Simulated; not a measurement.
## Stress against strain in Sr2NCl

```xyz
4
Lattice="1.9443 1.1225 6.9659 -1.9443 1.1225 6.9659 0.0000 -2.2451 6.9659" Properties=species:S:1:pos:R:3 pbc="T T T"
Sr    0.0000    0.0000    4.8232
Sr    0.0000    0.0000   16.0745
N     0.0000    0.0000   10.4489
Cl    0.0000    0.0000    0.0000
```

Atoms are numbered in the order listed.

The cell is COD entry 1528370, as deposited and not checked against the literature; nothing was relaxed.

Level of theory: DFT, PBEsol, all-electron LAPW, scalar-relativistic.

The runs use a Γ-centred 9×9×9 k mesh, Fermi–Dirac smearing of 0.02 eV, basis error target 1 meV/atom, no spin polarisation.

The strain is applied along the Cartesian axes of the cell as listed (the other components stay zero). Fractional coordinates are held (clamped ions).

σ is the change of stress from the unstrained cell, whose pressure is -1.21 GPa (positive in compression); in σ tension is positive, so slopes are stress–strain coefficients at that pressure.

Only quantities that a quadratic follows smoothly over the whole series are listed; rougher ones are left out.

```tsv
εzz	σzz (GPa)	σxx (GPa)
-0.0200	-2.08	-0.67
0.0000	0.00	0.00
0.0100	1.01	0.29
0.0200	2.01	0.54
```

(1) Fit the series and read off the stiffness at zero strain.

(2) One run, at εzz = -0.0100, is withheld. Predict its row.

Results:

(1) Least-squares fits y = p0 + p1 x + p2 x² to the rows give σzz (GPa): p1 = 102, p2 = -84; σxx (GPa): p1 = 30.3, p2 = -170. So C33 = 102 GPa and C13 = 30 GPa, for these axes.

(2) The fits give -1.03, -0.32; the run gave -1.03, -0.32.

Time and hardware: 5 timed runs behind this (inputs of 4 atoms) took 71 s to 1.9 min of wall time each (median 73 s), on one thread of Arm Neoverse V1 or Arm Neoverse V2. Launch command: `dft run input.yaml --threads 1 --pin off --max-ram 4096MiB --backend cpu --events-out ev --progress --plain --runs-dir out`. The hosts were shared, so the times are rough. The program was a development build.
